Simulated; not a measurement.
**SiF4: properties at the relaxed cell**

This session takes SiF4 and sets out to compare with the cell as listed and compute the optical spectrum.

Program: an electronic-structure code. Level of theory: DFT PBE+D3(BJ), scalar-relativistic, plane waves, PAW. These are calculated values, not measurements.

1 further run of the same task is left out (set aside as unsound or not needed).

## Step 1: The structure to begin with

Symmetry: I-43m, No. 217, cubic system. Conventional cell: a = 5.515 Å, b = 5.515 Å, c = 5.515 Å, α = 90.00°, β = 90.00°, γ = 90.00°. Si (site symmetry -43m) is surrounded by 4 F at 1.58 Å. Around F (site symmetry 3m) lie 1 Si at 1.58 Å.

Coordinates:

```cif
data_structure
_symmetry_space_group_name_H-M 'I-43m'
_symmetry_Int_Tables_number 217
_cell_length_a 5.5146
_cell_length_b 5.5146
_cell_length_c 5.5146
_cell_angle_alpha 90.000
_cell_angle_beta 90.000
_cell_angle_gamma 90.000
_cell_volume 167.70
loop_
_atom_site_label
_atom_site_type_symbol
_atom_site_symmetry_multiplicity
_atom_site_Wyckoff_symbol
_atom_site_fract_x
_atom_site_fract_y
_atom_site_fract_z
_atom_site_occupancy
Si1 Si 2 a 0.00000 0.00000 0.00000 1
F1 F 8 c 0.16505 0.16505 0.16505 1
```

It is the result of an earlier relaxation at this level (volume 16.77 Å³/atom; gap on the mesh: 7.80 eV).

## Step 2: The cell as listed, for comparison

The input, input.yaml:

```yaml
crystal:
  lattice:
    - [-2.705, 2.705, 2.705]
    - [2.705, -2.705, 2.705]
    - [2.705, 2.705, -2.705]
  atoms:
    - { symbol: Si, position: [0.0, 0.0, 0.0] }
    - { symbol: F, position: [0.344, 0.344, 0.344] }
    - { symbol: F, position: [0.656, 0.0, 0.0] }
    - { symbol: F, position: [0.0, 0.0, 0.656] }
    - { symbol: F, position: [0.0, 0.656, 0.0] }
basis:
  ecutwfc: 420
kpoints:
  mp_grid: { grid: [6, 6, 6] }
hamiltonian:
  xc: pbe
  dispersion: d3bj
scf:
  occupations: { method: gaussian, width: 0.02 }
output:
  forces: true
  stress: true
  eigenvalues: true
  populations: true
  write_density: true
  write_potential: true
  elf: true
  volumetric_format: npy
```

Run with:

```sh
dft run input.yaml --threads 1 --pin off --max-ram 2560MiB --backend cpu --events-out ev --progress --plain --runs-dir out
```

Log:

```text
Warning: RAYON_NUM_THREADS=1 ignored (pool sized by the plan → 1); use --threads N
Engine: dft, aarch64-unknown-linux-gnu
Pseudopotentials: kind: paw
Pseudopotential: Si, paw, valence charge 4, recommended cutoff 420 eV (normal), Si.paw
Pseudopotential: F, paw, valence charge 7, recommended cutoff 420 eV (normal), F.paw
Functional definition: PBE
  parameter kappa = 0.804
  parameter beta = 0.06672455060314922
  exchange = pbe_x(kappa = kappa, mu = beta*pi^2/3)
  correlation = pbe_c(beta = beta)
Crystal: 5 atoms, lattice volume = 79.170 Å³
Basis set: ecut = 420 eV, 1505 PW (Γ), exchange–correlation on 64×64×64 points (8 copies of the dense FFT grid, shifted against one another)
Bands: 21, of which v1, the nominal top of the filled ones, is band 16 counted from 1 (15 counted from 0)
Symmetry: 24 space group operations
Space group: I-43m (ITA 217), of the structure as read, at distance tolerance 4.3e-5 Å
k-points: 16 of 216 (time reversal used)
Non-local potential: Si, projectors of the file, l = 0: 2, l = 1: 2, l = 2: 2
Non-local potential: F, projectors of the file, l = 0: 2, l = 1: 2, l = 2: 1
PAW form: soft (Blöchl's): semilocal exchange-correlation on the pseudo side does not see the compensation charge
PAW one-centre angular grid: Si, 110 points (default); XC on 64 Gauss nodes
PAW one-centre angular grid: F, 110 points (default); XC on 64 Gauss nodes
Initial density: superposition of atomic densities (neutral atoms: chi_scale 0, normalization atom), corrected by the library's trained network
Initial wavefunctions: pseudopotential atomic-orbital guess
Functional: x = pbe(κ = 0.804, μ = 0.2195149727645171), c = pbe(β = 0.06672455060314922)
SCF iter   1: F=—  HF=-3874.098434 eV  |F-HF|=—  |Δ(HF+E_count)|=         —  Δρ=6.97e-4  dr2=1.30e-4  ethr=1.77e-3  ⟨swp⟩=7.6  Hψ=1987  notcnv=0
preconditioner: auto → Resta (q_TF=auto, 2.346 Å⁻¹)  ε∞=2.6  [insulator: Δε(μ)=7.346 eV  Ē_g=18.435 eV  σ=0.020 eV  W_gap=1.00  n_scr=18 (ndim 8)  ℏωp=23.6 eV  f_vac=0.261  D(μ)=0.00/eV (n_scr^D=0)  ε∞_Penn≈2.6]
SCF iter   2: F=—  HF=-3874.100096 eV  |F-HF|=—  |Δ(HF+E_count)|=   1.66e-3  Δρ=4.62e-4  dr2=4.13e-5  ethr=4.07e-7  ⟨swp⟩=3.1  Hψ=906  notcnv=0  defer=15
SCF iter   3: F=—  HF=-3874.100262 eV  |F-HF|=—  |Δ(HF+E_count)|=   1.66e-4  Δρ=1.91e-4  dr2=9.10e-6  ethr=1.29e-7  ⟨swp⟩=2.0  Hψ=524  notcnv=0  defer=15
SCF iter   4: F=—  HF=-3874.100295 eV  |F-HF|=—  |Δ(HF+E_count)|=   3.30e-5  Δρ=6.91e-5  dr2=1.48e-6  ethr=2.84e-8  ⟨swp⟩=2.0  Hψ=576  notcnv=0  defer=15
SCF iter   5: F=—  HF=-3874.100298 eV  |F-HF|=—  |Δ(HF+E_count)|=   3.17e-6  Δρ=2.13e-5  dr2=2.08e-7  ethr=4.64e-9  ⟨swp⟩=2.0  Hψ=576  notcnv=0  defer=15
SCF iter   6: F=-3874.100298 eV  HF=-3874.100298 eV  |F-HF|=4.32e-9  |Δ(HF+E_count)|=   5.01e-8  Δρ=4.66e-6  dr2=1.22e-8  ethr=3.13e-10  ⟨swp⟩=11.2  Hψ=2253  notcnv=0
SCF 1 converged in 6 iterations: F = -3874.100298 eV  dr2 = 1.22e-8
SCF converged after 6 iterations
Free energy (F): -3874.100298 eV
Harris-Foulkes:  -3874.100298 eV  (|F-HF|=4.32e-9)
Internal energy: -3874.100298 eV  (E = F + TS)
E sigma→0 (E₀):  -3874.100298 eV
Fermi energy:    0.717816 eV
--- Per-component energies (eV) ---
  E_band       = -300.786275
  E_kinetic    = 869.612155
  E_local      = -2971.153548  (includes V_loc(G=0)·N_el)
  E_nonlocal   = 314.777649
  E_hartree    = 1103.678652
  E_xc         = -373.230921
  E_vxc        = -454.388986  (∫ρ·V_xc dr)
  E_paw        = -1314.946419  (= ΣΔE_a)
  E_vpaw       = -266.997725  (= ΣTr[D̂ρ^β])
  E_aug_tail   = 0.008249  (compensation charges beyond the density's cutoff)
  E_ewald      = -1502.539998
  E_disp       = -0.306117  (pairwise vdW)
  E_smearing   = -0.000000  (= −TS)
  E_closure    = 0.000000  (closes the sum)
  Σ components = -3874.100298   (vs F -3874.100298, Δ=0.00e0)
--- Forces (eV/Å), atoms counted from 1 ---
  atom   1  Si     0.00000000     0.00000000     0.00000000
  atom   2  F     -0.74347309    -0.74347309    -0.74347309
  atom   3  F     -0.74347309     0.74347309     0.74347309
  atom   4  F      0.74347309     0.74347309    -0.74347309
  atom   5  F      0.74347309    -0.74347309     0.74347309
  max |Σ_I F_I| component: 6.66e-16 eV/Å
--- Stress (GPa, compression-positive) ---
       -4.987667      -0.000000       0.000000
        0.000000      -4.987667       0.000000
       -0.000000       0.000000      -4.987667
  P = ⅓ Tr σ = -4.9877 GPa (-49.877 kbar)
--- Band table (eV; the first three rows and the last of 16) ---
  k-point 0: bands = ["-24.2214", "-23.2144", "-23.2144", "-23.2144", "-7.6312", "-6.3028", "-6.3028", "-6.3028", "-3.8904", "-3.8904", "-3.7303", "-3.7303", "-3.7303", "-3.6310", "-3.6310", "-3.6310", "4.3947", "10.3722", "10.3722", "10.3722", "10.3743"]
  k-point 1: bands = ["-24.1878", "-23.2390", "-23.2281", "-23.2150", "-7.7383", "-6.3168", "-6.2352", "-6.0829", "-4.0942", "-4.0187", "-3.9372", "-3.7864", "-3.7723", "-3.5531", "-3.4978", "-3.4117", "4.7907", "9.9170", "10.1383", "10.3153", "10.5079"]
  k-point 2: bands = ["-24.1130", "-23.2977", "-23.2540", "-23.2164", "-7.8872", "-6.3428", "-6.0606", "-5.6894", "-4.3830", "-4.2950", "-4.1666", "-3.8926", "-3.8155", "-3.4571", "-3.3214", "-3.1884", "5.7561", "8.9550", "9.6637", "10.1880", "10.7771"]
  k-point 15: bands = ["-23.9241", "-23.3259", "-23.3259", "-23.3259", "-8.1892", "-5.5229", "-5.5229", "-5.5229", "-4.8296", "-4.8296", "-4.4172", "-4.4172", "-4.4172", "-2.9592", "-2.9592", "-2.9592", "8.0799", "8.5165", "8.5165", "8.5165", "10.9544"]
--- Löwdin populations: 5 sites ---
  site symbol       q [e]
     0     Si      1.9591
     1      F      7.4380
     2      F      7.4380
     3      F      7.4380
     4      F      7.4380
  spilling = 0.009030 (of n_electrons = 32.000000)
```

Run time: 3.6 s. Hardware: 1 thread of Arm Neoverse V1, shared host; peak memory 0.31 GiB.

Site by site:

| atom | Löwdin electrons |
| --- | --- |
| Si1 | 1.96 |
| F2 | 7.44 |
| F3 | 7.44 |
| F4 | 7.44 |
| F5 | 7.44 |

The Löwdin counts miss 0.29 of the 32 electrons, which the atomic orbitals do not span, so they are no charges.

Axes a, b and c in the maps are those of this run's conventional cell (a, b, c = 5.410, 5.410, 5.410 Å).

Density in a lattice plane of the grid's cell (edges 5.41 and 5.41 Å, at 0.172 of the third edge), which holds F.

Values in e/Å³, 12 rows by 12 columns:
```
 0.37  0.14  0.09  0.05  0.02  0.01  0.01  0.03  0.23  1.68  4.05  1.66
 0.41  0.09  0.04  0.06  0.07  0.05  0.02  0.04  0.43  5.02 12.43  4.05
 0.21  0.05  0.06  0.17  0.27  0.15  0.04  0.04  0.25  1.92  5.02  1.68
 0.06  0.02  0.07  0.27  0.48  0.25  0.06  0.03  0.07  0.25  0.43  0.23
 0.01  0.01  0.04  0.15  0.25  0.15  0.05  0.02  0.03  0.04  0.04  0.03
 0.00  0.01  0.02  0.04  0.06  0.05  0.04  0.05  0.06  0.04  0.02  0.01
 0.01  0.03  0.04  0.04  0.03  0.02  0.05  0.15  0.25  0.15  0.05  0.01
 0.06  0.23  0.43  0.25  0.07  0.03  0.06  0.25  0.48  0.27  0.07  0.02
 0.21  1.67  5.03  1.92  0.25  0.04  0.04  0.15  0.27  0.17  0.06  0.05
 0.41  4.05 12.41  5.03  0.43  0.04  0.02  0.04  0.07  0.06  0.04  0.09
 0.37  1.66  4.05  1.67  0.23  0.03  0.01  0.01  0.02  0.05  0.09  0.14
 0.27  0.37  0.41  0.21  0.06  0.01  0.00  0.01  0.06  0.21  0.41  0.37
```
Columns run along the first of these edges and rows up along the second, over one cell in 12 and 12 even steps from the bottom left corner. Atoms in the plane (fractional): F at (0.17, 0.17), F at (0.83, 0.83).

ELF in the same plane.

Ten even steps from ' ' (0.00) to '@' (0.83):
```
--::::::--::..                ::++##%%@@@@%%%%**
**::..                      ..==##@@@@@@%%%%@@%%
##--..          ......      ..==%%@@@@##**##@@@@
**--        ..--====--..      --##@@@@%%##%%@@@@
++..      ::==**##**++--      ::**@@@@@@@@@@@@%%
--      ..--**##%%%%##==..      --**%%@@@@@@%%**
..      ::==##%%%%%%##++::        ::==**##**++--
        ::==**######++--..            ..::::::..
        ..::==++++==--..                        
              ..::....      ....::..            
                          ..--==++++==::..      
  ..::::::..            ..--++######**==::      
..--++**##**==::        ::++##%%%%%%##==::      
--**%%@@@@@@%%**--      ..==##%%%%##**--..      
++%%@@@@@@@@@@@@**::      --++**##**==::      ..
**@@@@%%##%%@@@@##--      ..--====--..        --
##@@@@##**##@@@@%%==..      ......          ..--
**%%@@%%%%@@@@@@##==..                      ..::
--**%%@@@@@@%%##++::                ..::--::::::
..--++**##**++--..              ..--++**##**++--
```
Columns run along the first of these edges and rows up along the second, over one cell in 24 and 20 even steps from the bottom left corner. Atoms in the plane (fractional): F at (0.17, 0.17), F at (0.83, 0.83).

Both are smooth fields of the valence electrons: close to the nuclei they are not physical.

Maxima of ELF outside the ion cores: 0.84 in the shell around F, 0.5 Å from F.

## Step 3: Changing settings: mp_grid.shift [0.5, 0.5, 0.5], pseudopotentials.kind nc, pseudopotentials.accuracy standard, chi_scale 0.1, ecutwfc left out

The input, input.yaml:

```yaml
crystal:
  lattice:
    - [-2.705, 2.705, 2.705]
    - [2.705, -2.705, 2.705]
    - [2.705, 2.705, -2.705]
  atoms:
    - { symbol: Si, position: [0.0, 0.0, 0.0] }
    - { symbol: F, position: [0.344, 0.344, 0.344] }
    - { symbol: F, position: [0.656, 0.0, 0.0] }
    - { symbol: F, position: [0.0, 0.0, 0.656] }
    - { symbol: F, position: [0.0, 0.656, 0.0] }
kpoints:
  mp_grid: { grid: [6, 6, 6], shift: [0.5, 0.5, 0.5] }
hamiltonian:
  xc: pbe
  dispersion: d3bj
  pseudopotentials: { kind: nc, accuracy: standard }
scf:
  occupations: { method: gaussian, width: 0.02 }
  initial_density: { chi_scale: 0.1 }
output:
  forces: true
  eigenvalues: true
  stress: true
```

Run with:

```sh
dft run input.yaml --threads 1 --pin off --max-ram 2560MiB --backend cpu --events-out ev --progress --plain --runs-dir out
```

Log, cut to the lines that bear on the results:

```text
Warning: RAYON_NUM_THREADS=1 ignored (pool sized by the plan → 1); use --threads N
[...]
Pseudopotentials: kind: nc
Pseudopotential: Si, nc, valence charge 4, recommended cutoff 489.804952 eV (normal), Si.nc.paw (PseudoDojo's, or run here from an input of PseudoDojo's; its table is named by hamiltonian.pseudopotentials.accuracy)
Pseudopotential: F, nc, valence charge 7, recommended cutoff 1142.878222 eV (normal), F.nc.paw (PseudoDojo's, or run here from an input of PseudoDojo's; its table is named by hamiltonian.pseudopotentials.accuracy)
Functional definition: PBE
[...]
Crystal: 5 atoms, lattice volume = 79.170 Å³
Basis set: ecut = 1142.878222 eV, 6963 PW (Γ), exchange–correlation on 108×108×108 points (8 copies of the dense FFT grid, shifted against one another)
Bands: 21, of which v1, the nominal top of the filled ones, is band 16 counted from 1 (15 counted from 0)
Symmetry: 24 space group operations
[...]
SCF converged after 7 iterations
Free energy (F): -2805.377126 eV
[...]
E sigma→0 (E₀):  -2805.377126 eV
Fermi energy:    0.824311 eV
[...]
--- Forces (eV/Å), atoms counted from 1 ---
  atom   1  Si     0.00000000    -0.00000000    -0.00000000
  atom   2  F     -0.76944198    -0.76944198    -0.76944198
  atom   3  F     -0.76944198     0.76944198     0.76944198
  atom   4  F      0.76944198     0.76944198    -0.76944198
  atom   5  F      0.76944198    -0.76944198     0.76944198
[...]
--- Stress (GPa, compression-positive) ---
       -5.228796      -0.000000       0.000000
       -0.000000      -5.228796       0.000000
        0.000000       0.000000      -5.228796
  P = ⅓ Tr σ = -5.2288 GPa (-52.288 kbar)
--- Band table (eV; the first three rows and the last of 14) ---
  k-point 0: bands = ["-24.1141", "-23.1951", "-23.1641", "-23.1641", "-7.7610", "-6.2814", "-6.2814", "-5.9698", "-4.0767", "-4.0767", "-4.0382", "-3.7776", "-3.7776", "-3.5583", "-3.3737", "-3.3737", "4.9875", "9.7007", "10.1787", "10.1787"]
[...]
```

Wall time 7.9 s (1 thread of Arm Neoverse V1, shared host); peak memory 0.39 GiB.

| run | ending | energy change | pressure (GPa) | gap (eV) | force (eV/Å) | cycles | time |
| --- | --- | --- | --- | --- | --- | --- | --- |
| step 2 | converged | - | -5.0 | 7.35 | 1.29 | 6 | 3.6 s |
| variant | converged | not comparable | -5.2 | 7.58 | 1.33 | 7 | 7.9 s |

A change of potentials puts the total energy on another scale; the gap on the mesh goes from 7.35 to 7.58 eV and the largest force goes from 1.29 to 1.33 eV/Å. The k-point mesh and cutoff changed too.

## Step 4: The listed cell with its atoms relaxed

input.yaml: that of step 2 with these lines changed.

```diff
@@ -24,6 +24,5 @@
   eigenvalues: true
-  populations: true
-  write_density: true
-  write_potential: true
-  elf: true
-  volumetric_format: npy
+relax:
+  adjacent_minimum: "off"
+  f_tol: 0.01
+  max_steps: 40
```

Run with:

```sh
dft run input.yaml --threads 1 --pin off --max-ram 2560MiB --backend cpu --events-out ev --progress --plain --runs-dir out
```

Log, cut to the lines that bear on the results:

```text
Warning: output.stress: scf.convergence.dr2_threshold = 1e-7 eV (the SCF's general default) is looser than the 5e-10 eV advised for a printed stress (1e-10 eV for each atom of the cell: 5). What an SCF threshold leaves in a stress goes as its square root, and in the free energy as the [...]
Warning: RAYON_NUM_THREADS=1 ignored (pool sized by the plan → 1); use --threads N
[...]
Pseudopotentials: kind: paw
Pseudopotential: Si, paw, valence charge 4, recommended cutoff 420 eV (normal), Si.paw
Pseudopotential: F, paw, valence charge 7, recommended cutoff 420 eV (normal), F.paw
Functional definition: PBE
[...]
Crystal: 5 atoms, lattice volume = 79.170 Å³
Basis set: ecut = 420 eV, 1505 PW (Γ), exchange–correlation on 64×64×64 points (8 copies of the dense FFT grid, shifted against one another)
Bands: 21, of which v1, the nominal top of the filled ones, is band 16 counted from 1 (15 counted from 0)
Symmetry: 24 space group operations
Space group: I-43m (ITA 217), of the structure as read, at distance tolerance 4.3e-5 Å
[...]
Fermi energy:    0.831835 eV
[...]
--- Forces (eV/Å), atoms counted from 1 ---
  atom   1  Si     0.00000000     0.00000000    -0.00000000
  atom   2  F     -0.00311936    -0.00311936    -0.00311936
  atom   3  F     -0.00311936     0.00311936     0.00311936
  atom   4  F      0.00311936     0.00311936    -0.00311936
  atom   5  F      0.00311936    -0.00311936     0.00311936
[...]
--- Stress (GPa, compression-positive) ---
        0.427963       0.000000      -0.000000
        0.000000       0.427963       0.000000
        0.000000       0.000000       0.427963
  P = ⅓ Tr σ = 0.4280 GPa (4.280 kbar)
--- Band table (eV; the first three rows and the last of 16) ---
[... band rows left out ...]
[...]
--- Relaxed structure (5 steps of the walk, 5 accepted, 0 SCFs on fresh bases) ---
  F+E_penalty+E_count = -3874.19657738 eV   max|allowed force component| = 3.119e-3 eV/Å
  atoms:
    - { symbol: Si, position: [1.2826051578386745e-19, 6.413025789193363e-20, 1.9239077367580104e-19] }
    - { symbol: F, position: [0.33632633480345375, 0.33632633480345375, 0.33632633480345375] }
    - { symbol: F, position: [0.6636736651965462, 0.0, 0.0] }
    - { symbol: F, position: [0.0, 0.0, 0.6636736651965462] }
    - { symbol: F, position: [0.0, 0.6636736651965462, 0.0] }
```

Wall time 13 s (1 thread of Arm Neoverse V1, shared host); peak memory 0.32 GiB.

Relaxation path:

| step | energy from step 1 (eV/cell) | largest force component (eV/Å) |
| --- | --- | --- |
| 1 | 0.0000 | 0.7435 |
| 2 | -0.0630 | 0.4504 |
| 3 | -0.0960 | 0.0404 |
| 4 | -0.0963 | 0.0031 |
| 5 | -0.0963 | 0.0031 |

Step 1 is the start.

(Part 1 of 2 ends here.)
